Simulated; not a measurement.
**What holds solid H3PO4 together**

Method: DFT PBE+D3(BJ), scalar-relativistic, plane waves, PAW.

Plane waves to 420 eV, a k mesh through Γ of 4×4×2 on the computed 32-atom cell and Gaussian smearing (0.02 eV); no spin polarisation.

Relaxed primitive cell: a = 5.82 Å, b = 4.78 Å, c = 11.66 Å, α = 90.00°, β = 95.81°, γ = 90.00°.

The relaxed cell holds 4 H3PO4 at 80.7 Å³ each. Per molecule the crystal lies 2.0702 eV below the molecule frozen in its crystal shape, and that shape lies 0.4441 eV above the relaxed free molecule.

**Question.** Put the lattice energy together, estimate the enthalpy of sublimation and the cohesive energy density, and say what binds the crystal.

**Answer.** E_latt = −2.0702 + 0.4441 = -1.6261 eV = -156.9 kJ/mol: the molecule pays 21.5 % of its binding as strain. For rigid molecules with classical lattice modes the gas has 3 RT of translation and rotation plus RT of pV, the crystal 6 RT in its lattice modes, so ΔH_sub ≈ −E_latt − 2RT = 156.9 − 5.0 = 151.9 kJ/mol at 298 K (a solid that melts lower is measured colder, with a smaller RT term). The cohesive energy density is −E_latt per molar volume, 156.9 kJ/mol / 48.6 cm³/mol = 3228 MPa, and its root, 57 MPa^½, is the solid's counterpart of a solubility parameter (the liquid's is smaller). The D3 term adds -0.489 eV between molecules, 24 % of the binding at this geometry; electrostatics, hydrogen bonds or charge transfer in the functional itself give the rest. The share depends on the functional that the correction is paired with. The Kohn–Sham gap is 5.90 eV in the free molecule, 4.74 eV in the molecule frozen in its crystal shape and 6.01 eV on the crystal's mesh. The change of shape alone narrows it by 1.16 eV. From the frozen molecule to the crystal it shows a widening: neighbours confine or shift the frontier levels, and the free molecule's lowest empty level can be a diffuse one.

Quantum lattice modes, thermal expansion and changes of the internal vibrations are left out, each worth up to a few kJ/mol.

Cost: 3 runs of about 12 core-minutes in all, on Intel Xeon Platinum 8375C (Ice Lake) (shared hosts).